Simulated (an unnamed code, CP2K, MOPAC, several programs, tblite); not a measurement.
Energy against volume for an 8-atom cell of LiTaF6 (R-3) from a materials database, at fixed shape and fractional coordinates, computed by several methods (PBE and r2SCAN, where shown, with plane waves in the unnamed code); the cell shown is that of r2SCAN. With free coordinates or axes held, a curve is too stiff, and on another method's shape its minimum isn't the method's own volume. Space group R-3 (No. 148), trigonal; a = 5.203 Å, c = 13.618 Å in the conventional setting, 13.30 Å³ an atom. Li is surrounded by 6 F at 2.01 Å; Ta is surrounded by 6 F at 1.91 Å; F is surrounded by 1 Ta at 1.91 Å and 1 Li at 2.01 Å. Calculated for a static, non-magnetic cell. Energies count from each curve's lowest point; fits are third-order Birch-Murnaghan.

Space group R-3:H (No. 148). a = 5.203 Å, b = 5.203 Å, c = 13.618 Å, α = 90.00°, β = 90.00°, γ = 120.00°

| atom | site | symmetry | x | y | z |
| --- | --- | --- | --- | --- | --- |
| Li | 3b | -3. | 0.3333 | 0.6667 | 0.1667 |
| Ta | 3a | -3. | 0.0000 | 0.0000 | 0.0000 |
| F | 18f | 1 | 0.4020 | 0.3932 | 0.2525 |

PM7 (MOPAC), on the shape of the cell shown, as a cluster of 96 atoms at the zone centre:
```csv
V (Å³/atom),E (meV/atom)
11.705,0.00
12.503,49.59
13.301,129.94
14.099,227.73
14.898,338.47
```
The lowest point is an end point, so the minimum isn't bracketed.

PBE/DZVP (CP2K), on the shape of the cell shown:
```
V (Å³/atom)  E (meV/atom)
     11.705        106.94
     12.503         27.29
     13.301          0.00
     14.099         10.64
     14.898         48.79
```
V₀ = 13.44 Å³ an atom and B₀ = 120 GPa.

GFN1-xTB (tblite), on the shape of the cell shown, as a cluster of 96 atoms at the zone centre:
```
V (Å³/atom)  E (meV/atom)
     11.705          0.00
     12.503         18.96
     13.301         49.87
     14.099         88.57
     14.898        132.31
```
The lowest point is an end point, so the minimum isn't bracketed.

Question: r2SCAN, on the shape of its own relaxed cell, gives
```csv
V (Å³/atom),E (meV/atom)
12.503,21.94
12.902,5.19
13.301,0.00
13.700,4.63
14.099,17.63
```
What equilibrium volume and bulk modulus follow?

Answer: V₀ = 13.30 Å³ an atom and B₀ = 131 GPa.

light PBE (260 eV, its own mesh), on the shape of the cell shown:
```tsv
V (Å³/atom)	E (meV/atom)
12.237	111.27
12.769	33.61
13.301	22.50
13.833	0.00
14.366	41.76
14.898	99.61
```
The points scatter about a smooth fit, as a low cutoff and a light mesh can make them, so no fit is quoted.

Wall times, where recorded: PBE single point in the unnamed code (6 runs, 8 atoms), 0.54 to 0.83 s each on 2 threads; r2SCAN single point in the unnamed code (5 runs, 8 atoms), 9.7 to 10 s each on 2 threads. They ran on Arm Neoverse V1. Each time covers all that its run computed. The hosts were shared with other jobs. The unnamed code was a development build.
